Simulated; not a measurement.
Runs of the program on AgBr. It takes space group Fm-3m (No. 225, cubic). Conventional cell: a = 5.740 Å, b = 5.740 Å, c = 5.740 Å, α = 90.00°, β = 90.00°, γ = 90.00°. Around Ag (site symmetry m-3m) lie 6 Br at 2.87 Å. Br (site symmetry m-3m) has 6 Ag at 2.87 Å as nearest neighbours.

| task | level | spin | U | cell | k mesh | smearing | hubbard projectors | double counting | points for each segment of the path | gap on the mesh (eV) | pressure (GPa) | relaxed volume (Å³/atom) |
| --- | --- | --- | --- | --- | --- | --- | --- | --- | --- | --- | --- | --- |
| single point | PBE | off | - | as given | 8 × 8 × 8 | gaussian 0.014 eV | - | - | - | 0.67 | 2.3 | - |
| relaxation of cell and atoms | PBE+D4 | off | - | relaxed | 8 × 8 × 8 | fermi-dirac 0.05 eV | - | - | - | 0.67 | 0.0 | (a) |
| single point | PBE+D3(BJ)-ATM+U | SOC, no magnetisation | Ag d U = 6 eV | atoms moved at random, drawn with an rms of 0.05 Å | 6 × 6 × 6 | tetrahedron | atomic | fll (the default) | - | 1.12 | 0.9 | - |
| single point | PBE | off | - | as given | 8 × 8 × 8 | gaussian 0.023 eV | - | - | - | 0.67 | 2.3 | - |
| single point | PBE | off | - | as given | 8 × 8 × 8 | gaussian 0.022 eV | - | - | - | 0.67 | 2.3 | - |
| single point | PBE | off | - | as given | 8 × 8 × 8 | gaussian 0.026 eV | - | - | - | 0.67 | 2.3 | - |
| single point | PBE | off | - | as given | 8 × 8 × 8 | gaussian 0.013 eV | - | - | - | 0.67 | 2.3 | - |
| single point | PBE | off | - | as given | 8 × 8 × 8 | gaussian 0.028 eV | - | - | - | 0.67 | 2.3 | - |
| band structure | BLYP | off | - | as given | 8 × 8 × 8 | fermi-dirac 0.05 eV | - | - | 14 | 0.72 | 6.1 | - |
| single point | LDA+U | non-collinear, program default start, SOC | Ag d U = 7 eV | volume scaled by 1.25 | 8 × 8 × 8 | gaussian 0.15 eV | all-electron-ortho-atomic | fll (the default) | - | 1.00 | (b) | - |
| single point | PBE | off | - | as given | 8 × 8 × 8 | gaussian 0.018 eV | - | - | - | 0.67 | 2.3 | - |
| relaxation of cell and atoms | PBE+D3(BJ) | off | - | relaxed | 8 × 8 × 8 | fermi-dirac 0.05 eV | - | - | - | 0.67 | 0.0 | 23.52 |

Alike in all rows: potentials or basis built-in PAW; cutoff (eV) 420.

Q: Estimate the missing entries.

A: (a) 23.56; (b) -8.0.

Caveats: the plane-wave basis is chosen anew once the cell has moved, so the energies of steps on either side of that aren't comparable (some runs); the PAW data sets come from PBE, with cores solved anew for the run's functional, which leaves a small shift of forces and pressure (some runs); with tetrahedron occupations forces and stress needn't match the slope of the energy (some runs); moments are unreliable in this version under spin-orbit coupling with a hybrid or U, so they aren't listed (some runs); the magnetic or orbital state may not be the lowest (some runs).

A k mesh can miss the band edges, and rows without SOC leave out spin-orbit coupling on Ag, Br.

Time and hardware: 12 timed runs behind this (inputs of 2 atoms) took 0.68 to 39 s of wall time each (median 0.91 s), on 1 to 2 threads of AMD EPYC 7R43 (Zen 3) or Arm Neoverse V1. Among them: PBE single point (7 runs), 0.68 to 0.95 s each on 2 threads; BLYP band structure, 1.9 s on 2 threads; PBE+D4 cell relaxation, 2.1 s on 2 threads; PBE+D3(BJ) cell relaxation, 2.6 s on 2 threads; LDA+U single point with spin-orbit coupling, 15 s on one thread. Launch command of the longest: `dft run input.yaml --threads 1 --pin off --max-ram 2560MiB --backend cpu --events-out ev --progress --plain --runs-dir out`. Each time covers all that its run computed. The hosts were shared, so the times are rough. The program was a development build.
